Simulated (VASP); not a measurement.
# ScAlN2 (I4_1/amd) in VASP: further runs

Runs on ScAlN2. Level: PBE. Tasks: single point.

All numbers are computed with VASP 6.6.1; they aren't measurements. Logs are shortened: lines on timing, memory, paths and dates and some standing lists are left out, and cuts for length are marked.

**1. The undisturbed crystal**

Symmetry: I4_1/amd, No. 141, tetragonal system. The conventional cell has a = 4.399 Å, b = 4.399 Å, c = 8.397 Å, α = 90.00°, β = 90.00°, γ = 90.00°. Around Sc (site symmetry -4m2) lie 6 N at 2.20 Å. Al (site symmetry -4m2) is surrounded by 6 N at 1.99 to 2.20 Å. N (site symmetry 2mm) is surrounded by 3 Al at 1.99 to 2.20 Å and 3 Sc at 2.20 Å.

The cell comes from a database or a generator and needn't be the stable form of this composition.

**2. Single point, PBE**

File INCAR:

```
SYSTEM = ScAlN2
ADDGRID  = .FALSE.      
ALGO     = Normal         ! electronic algorithm
EDIFF    = 1E-7           ! SCF threshold, eV
ENCUT    = 460            ! plane-wave cutoff, eV
GGA      = PE             ! functional
ISIF     = 2              ! what is computed and relaxed
ISMEAR   = -5             ! smearing method
LASPH    = .TRUE.         ! aspherical terms in the spheres
LCHARG   = .FALSE.        ! write CHGCAR
LREAL    = .FALSE.        ! projectors in reciprocal space
LWAVE    = .FALSE.        ! write WAVECAR
NELM     = 100            ! most SCF steps
PREC     = Accurate       ! precision mode
SIGMA    = 0.05           ! smearing width, eV
```

File KPOINTS:

```
k-points
0
G
  6 6 6
  0 0 0
```

File POSCAR:

```
ScAlN2
1.0
   -2.1994840000      2.1994840000      4.1986215000
    2.1994840000     -2.1994840000      4.1986215000
    2.1994840000      2.1994840000     -4.1986215000
Sc Al N
2 2 4
Direct
    0.0249300000      0.0218680000      0.0351080000
    0.7198370000      0.2671030000      0.4923180000
    0.4765170000      0.5115960000     -0.0129080000
    0.2484910000      0.7593750000      0.5245910000
    0.7367600000      0.7096570000     -0.0236770000
    0.0068390000      0.5017400000      0.4914030000
    0.2796040000      0.2446150000      0.0075380000
    0.4969160000      0.9859050000      0.4975910000
```

Potentials or basis: VASP PAW PBE potentials, release 64 (Sc_sv, Al, N).

Run with:

```console
$ cat potpaw_PBE.64/Sc_sv/POTCAR potpaw_PBE.64/Al/POTCAR potpaw_PBE.64/N/POTCAR > POTCAR
$ mpirun -np 1 vasp_std > vasp.out
```

OUTCAR:

```text
SYSTEM = ScAlN2
   EDIFF = 1E-7
   ENCUT = 460
   GGA = PE
   ISIF = 2
   ISMEAR = -5
   LASPH = .TRUE.
   LREAL = .FALSE.
   NELM = 100
   PREC = Accurate

 Found    112 irreducible k-points:

 Following reciprocal coordinates:
            Coordinates               Weight
  0.000000  0.000000  0.000000      1.000000
  0.166667  0.000000 -0.000000      2.000000
  0.000000  0.166667 -0.000000      2.000000
  0.000000  0.166667 -0.166667      2.000000
  0.166667  0.000000 -0.166667      2.000000
  0.333333  0.000000  0.000000      2.000000
   k-points           NKPTS =    112   k-points in BZ     NKDIM =    112   number of bands    NBANDS=     29
   number of dos      NEDOS =    301   number of ions     NIONS =      8
   total plane-waves  NPLWV =  64000
   dimension x,y,z NGX =    40 NGY =   40 NGZ =   40
   dimension x,y,z NGXF=    80 NGYF=   80 NGZF=   80
   ions per type =               2   2   4
   NGX,Y,Z   is equivalent  to a cutoff of  12.73, 12.73, 12.73 a.u.
   NGXF,Y,Z  is equivalent  to a cutoff of  25.45, 25.45, 25.45 a.u.
 SYSTEM =  ScAlN2
   PREC   = accura    normal or accurate (medium, high low for compatibility)
   ISTART =      0    job   : 0-new  1-cont  2-samecut
   ICHARG =      2    charge: 1-file 2-atom 10-const
   ISPIN  =      1    spin polarized calculation?
   LNONCOLLINEAR =      F non collinear calculations
   LSORBIT =      F    spin-orbit coupling
   LASPH  =      T    aspherical Exc in radial PAW
   ENCUT  =  460.0 eV  33.81 Ry    5.81 a.u.   9.14  9.14  9.14*2*pi/ulx,y,z
   NELM   =    100;   NELMIN=  2; NELMDL= -5     # of ELM steps
   EDIFF  = 0.1E-06   stopping-criterion for ELM
   LREAL  =      F    real-space projection
   EDIFFG = 0.1E-05   stopping-criterion for IOM
   NSW    =      0    number of steps for IOM
   IBRION =     -1    ionic relax: 0-MD 1-quasi-New 2-CG
   NFREE  =      0    steps in history (QN), initial steepest desc. (CG)
   ISIF   =      2    stress and relaxation
   ISYM   =      2    0-nonsym 1-usesym 2-fastsym
   POTIM  = 0.5000    time-step for ionic-motion
   TEBEG  =    0.0;   TEEND  =   0.0 temperature during run
   PSTRESS=    0.0 pullay stress
   NELECT =      48.0000    total number of electrons
   NUPDOWN=      -1.0000    fix difference up-down
   EMIN   =  10.00;   EMAX   =-10.00  energy-range for DOS
   EFERMI =   0.00;   METHOD = LEGACY
   ISMEAR =    -5;   SIGMA  =   0.05  broadening in eV -4-tet -1-fermi 0-gaus
   EFERMI_NEDOS =   21; number of points for ismear=-14 and -15
   IALGO  =     38    algorithm
   IMIX   =      4    mixing-type and parameters
     AMIX     =   0.40;   BMIX     =  1.00
     AMIX_MAG =   1.60;   BMIX_MAG =  1.00
  volume/ion in A,a.u.               =      10.16        68.54
  Fermi-wavevector in a.u.,A,eV,Ry     =   1.373681  2.595880 25.674176  1.886999
  Thomas-Fermi vector in A             =   2.499176
   LORBIT       =      0    0 simple, 1 ext, 2 COOP (PROOUT), +10 PAW based schemes
   GGA     = PE    functional components
   LHFCALC =     F    Hartree Fock is set to
   AEXX    =    0.0000 exact exchange contribution
   IVDW    =     0    specifies the selected vdW correction
   LEPSILON=     F    determine dielectric tensor
   LRPA    =     F    only Hartree local field effects (RPA)
 non-spin polarized calculation
 Fermi weights with tetrahedron method with Bloechl corrections
  energy-cutoff  :      460.00
  volume of cell :       81.25
 maximum number of plane-waves:      1854
 NGX is ok and might be reduce to    40
   NGX = 19   NGY = 19   NGZ = 19

 number of electron      48.0000001 magnetization

 Free energy of the ion-electron system (eV)
  ---------------------------------------------------
  ext. energy  EPLUGINS =         0.00000000
  ---------------------------------------------------
  free energy    TOTEN  =       -64.22309500 eV

  energy without entropy =      -64.22309500  energy(sigma->0) =      -64.22309500

 E-fermi :   7.1035     XC(G=0): -11.9080

 val. band max:        7.0140192157   @ k =   0.0000   0.0000   0.0000
 cond. band min:       8.3408198796   @ k =   0.5000   0.5000   0.5000
 fundamental gap:      1.3268006639
 Fermi energy:         7.1034652491

 k-point     1 :       0.0000    0.0000    0.0000
  band No.  band energies     occupation
      1     -40.8350      2.00000
      2     -40.4925      2.00000
      3     -19.7779      2.00000
      4     -19.5866      2.00000
      5     -19.5631      2.00000
      6     -19.3005      2.00000
[... 21 lines left out ...]
     28      10.9545      0.00000
     29      11.2627      0.00000

 k-point     2 :       0.1667    0.0000   -0.0000
  band No.  band energies     occupation
      1     -40.8323      2.00000
      2     -40.4950      2.00000
      3     -19.7734      2.00000
      4     -19.5954      2.00000
      5     -19.5890      2.00000
      6     -19.2928      2.00000
[... 21 lines left out ...]
     28      11.4549      0.00000
     29      11.6193      0.00000

 k-point     3 :       0.0000    0.1667   -0.0000
  band No.  band energies     occupation
      1     -40.8333      2.00000
      2     -40.4940      2.00000
      3     -19.7744      2.00000
      4     -19.6072      2.00000
      5     -19.5676      2.00000
      6     -19.2996      2.00000
[... 21 lines left out ...]
     28      11.3431      0.00000
     29      11.6080      0.00000

 k-point     4 :       0.0000    0.1667   -0.1667
  band No.  band energies     occupation
      1     -40.8336      2.00000
      2     -40.4937      2.00000
      3     -19.7897      2.00000
      4     -19.5890      2.00000
      5     -19.5867      2.00000
      6     -19.2952      2.00000
[... 21 lines left out ...]
     28      11.2611      0.00000
     29      11.5319      0.00000

 k-point     5 :       0.1667    0.0000   -0.1667
  band No.  band energies     occupation
      1     -40.8334      2.00000
      2     -40.4938      2.00000
      3     -19.7758      2.00000
      4     -19.6076      2.00000
      5     -19.5669      2.00000
      6     -19.2991      2.00000
[... 21 lines left out ...]
     28      11.2864      0.00000
     29      11.5973      0.00000

 k-point     6 :       0.3333    0.0000    0.0000
  band No.  band energies     occupation
      1     -40.8267      2.00000
      2     -40.5002      2.00000
      3     -19.7651      2.00000
      4     -19.6446      2.00000
      5     -19.6047      2.00000
      6     -19.2780      2.00000
[... 21 lines left out ...]
     28      11.8019      0.00000
     29      11.9496      0.00000

 [... further k-points ...]

------------------------ aborting loop because EDIFF is reached ----------------------------------------

  FORCE on cell =-STRESS in cart. coord.  units (eV):
  Direction    XX          YY          ZZ          XY          YZ          ZX
  --------------------------------------------------------------------------------------
  -------------------------------------------------------------------------------------
  Total        2.7172626      2.2733825      0.9928034      0.2699164      1.5371018      0.0111387
  in kB       53.5838437     44.8306226     19.5778725      5.3226945     30.3113228      0.2196530
  external PRESSURE =      39.3307796 kB  Pullay stress =       0.0000000 kB

 VOLUME and BASIS-vectors are now :
 -----------------------------------------------------------------------------
  energy-cutoff  :      460.00
  volume of cell :       81.25
      direct lattice vectors                 reciprocal lattice vectors
    -2.199484000  2.199484000  4.198621500     0.000000000  0.227326046  0.119086705
     2.199484000 -2.199484000  4.198621500     0.227326046  0.000000000  0.119086705
     2.199484000  2.199484000 -4.198621500     0.227326046  0.227326046  0.000000000

 POSITION                                       TOTAL-FORCE (eV/Angst)
 -----------------------------------------------------------------------------------
      0.07048      0.08395      0.04908        -0.716244     -1.513753     -1.376697
      0.08706      2.07863      2.07673        -1.349780      2.547830      0.778454
      2.24825      2.09394      0.00429         0.004392      0.844334     -0.342172
      2.27751      0.03015      2.02909        -0.145731     -0.343782      1.027221
      2.08779      2.20702      1.97375         2.075574      0.038900      0.075924
      2.16936     -0.00769      0.07212         0.665082      0.654143      0.290515
     -0.06038      0.09354      2.16935        -0.235768     -2.052412      0.579880
      2.16997      0.01892      4.13661        -0.297525     -0.175260     -1.033126
 -----------------------------------------------------------------------------------
    total drift:                                0.000352     -0.000037     -0.000120

  FREE ENERGIE OF THE ION-ELECTRON SYSTEM (eV)
  ---------------------------------------------------
  free  energy   TOTEN  =       -64.2230949956 eV

  energy  without entropy=      -64.2230949956  energy(sigma->0) =      -64.22309500
```

OSZICAR:

```text
N       E                     dE             d eps       ncg     rms          rms(c)
DAV:   1     0.621952430712E+03    0.62195E+03   -0.20131E+04  6512   0.158E+03
DAV:   2     0.413251248690E+02   -0.58063E+03   -0.56890E+03  7392   0.577E+02
DAV:   3    -0.700086716556E+02   -0.11133E+03   -0.10654E+03 11038   0.204E+02
DAV:   4    -0.767472091480E+02   -0.67385E+01   -0.67011E+01 10256   0.529E+01
DAV:   5    -0.768817461033E+02   -0.13454E+00   -0.13402E+00 10248   0.927E+00    0.257E+01
DAV:   6    -0.642224043532E+02    0.12659E+02   -0.70745E+01  9952   0.610E+01    0.106E+01
DAV:   7    -0.643157445244E+02   -0.93340E-01   -0.34888E+00 10320   0.162E+01    0.699E+00
DAV:   8    -0.642419971039E+02    0.73747E-01   -0.54865E-01  9400   0.539E+00    0.993E-01
DAV:   9    -0.642243368955E+02    0.17660E-01   -0.69760E-02 10128   0.173E+00    0.495E-01
DAV:  10    -0.642229851867E+02    0.13517E-02   -0.13699E-02  9816   0.103E+00    0.140E-01
DAV:  11    -0.642230900798E+02   -0.10489E-03   -0.99361E-04 11016   0.279E-01    0.636E-02
DAV:  12    -0.642230975300E+02   -0.74502E-05   -0.17395E-04  9528   0.112E-01    0.226E-02
DAV:  13    -0.642230975344E+02   -0.44074E-08   -0.62128E-05 10696   0.808E-02    0.170E-02
DAV:  14    -0.642230952344E+02    0.23000E-05   -0.19694E-05  9944   0.372E-02    0.521E-03
DAV:  15    -0.642230950312E+02    0.20315E-06   -0.36952E-06 10312   0.133E-02    0.207E-03
DAV:  16    -0.642230949956E+02    0.35629E-07   -0.42623E-07  6640   0.704E-03
   1 F= -.64223095E+02 E0= -.64223095E+02  d E =0.000000E+00
```

stdout:

```text
POSCAR found type information on POSCAR ScAlN
 POSCAR found :  3 types and       8 ions
 scaLAPACK will be used
 LDA part: xc-table for (Slater+PW92), standard interpolation
 POSCAR, INCAR and KPOINTS ok, starting setup
 FFT: planning ... GRIDC
 FFT: planning ... GRID_SOFT
 FFT: planning ... GRID
 WAVECAR not read
 entering main loop
```

Wall time 5.6 min (1 thread of Intel Xeon Platinum 8259CL at 2.50GHz (Skylake/Cascade Lake), shared host); peak memory 0.38 GiB.

The run converged, but some of its settings lie outside the range that counts as converged, so its numbers aren't taken as properties of the crystal.

Results:

```
Free energy            : -64.2231 eV
Pressure               : 3.9 GPa
Largest force          : 2.987 eV/Å
Band gap on the k mesh : 1.33 eV, indirect (least direct gap 1.78 eV)
```

Caveat: the cutoff is under 1.25 times the usual one of these potentials, so pressure, stress and relaxed cells hold a basis-set (Pulay) error.

**3. Single point, PBE**

File INCAR:

```
SYSTEM = ScAlN2
ADDGRID  = .FALSE.      
ALGO     = Normal         ! electronic algorithm
EDIFF    = 1E-7           ! SCF threshold, eV
ENCUT    = 520            ! plane-wave cutoff, eV
GGA      = PE             ! functional
ISIF     = 2              ! what is computed and relaxed
ISMEAR   = 0              ! smearing method
LASPH    = .TRUE.         ! aspherical terms in the spheres
LCHARG   = .FALSE.        ! write CHGCAR
LREAL    = .FALSE.        ! projectors in reciprocal space
LWAVE    = .FALSE.        ! write WAVECAR
NELM     = 100            ! most SCF steps
PREC     = Normal         ! precision mode
SIGMA    = 0.05           ! smearing width, eV
```

KPOINTS is that of step 2.

POSCAR is that of step 2.

Potentials or basis: VASP PAW PBE potentials, release 64 (Sc_sv, Al, N).

Run with:

```console
$ cat potpaw_PBE.64/Sc_sv/POTCAR potpaw_PBE.64/Al/POTCAR potpaw_PBE.64/N/POTCAR > POTCAR
$ mpirun -np 1 vasp_std > vasp.out
```

Run time: 4 min. Hardware: 1 thread of Intel Xeon Platinum 8259CL at 2.50GHz (Skylake/Cascade Lake), shared host; peak memory 0.34 GiB.

These settings aren't checked as converged: the numbers below hold their error.

Results:

```
Free energy            : -64.2132 eV
Pressure               : 4.5 GPa
Largest force          : 2.984 eV/Å
Band gap on the k mesh : 1.33 eV, indirect (least direct gap 1.78 eV)
```

**4. For comparison**

An earlier run on the cell as given: functional PBE; potentials or basis VASP PAW PBE potentials, release 64 (Sc_sv, Al, N); cutoff 520 eV; k mesh 9 × 9 × 9; occupations fermi-dirac, width 0.05 eV; no spin polarisation.

* Pressure: 0.0 GPa
* Band gap on the k mesh: 1.00 eV, indirect (least direct gap 1.05 eV)
